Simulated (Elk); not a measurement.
**TiS2: equation of state with PBEsol**

TiS2:

```
Ti S
1.0
     3.41200    0.00000    0.00000
    -1.70600    2.95488    0.00000
     0.00000    0.00000    5.69500
Ti S
1 2
Direct
  0.00000 0.00000 0.00000
  0.66667 0.33333 0.75000
  0.33333 0.66667 0.25000
```

```
Program                                   : Elk 11.2.3 (patched build)
Task                                      : equation of state
Functional                                : PBEsol
Potentials or basis                       : APW+lo converged
rgkmax                                    : 10
k mesh                                    : 9 × 9 × 5
Occupations                               : fermi-dirac, width 0.05 eV
Spin                                      : no spin polarisation
Local orbitals added to the species files : ["S d"]
Muffin-tin radii                          : Ti 2.24, S 2.05 bohr
gmaxvr                                    : 20
lmaxapw                                   : 10
lmaxo                                     : 10
nrmtscf                                   : 1.5
nxlo                                      : 2
lorbcnd                                   : yes
nempty                                    : 8
epspot                                    : 1e-06
epsengy                                   : 1e-05
maxscl                                    : 120
tforce                                    : yes
```

```
Equilibrium volume                        : 18.45 Å³/atom
Bulk modulus at fixed shape and positions : 104 GPa
Pressure derivative of the bulk modulus   : 4.0
```

Energy against volume, from the lowest point:
```csv
volume (Å³/atom),energy (meV/atom)
17.991,3.76
18.374,0.00
18.756,1.52
19.139,7.79
19.522,18.36
19.905,32.79
20.287,50.70
```

All runs of the series together: 41 min on 4 threads of Intel(R) Xeon(R) Processor @ 2.50GHz (Skylake/Cascade Lake) (shared host).

Caveat: the cell was scaled at fixed shape and fractional positions, which overstates the stiffness of a crystal with free parameters, most of all of layers and chains.
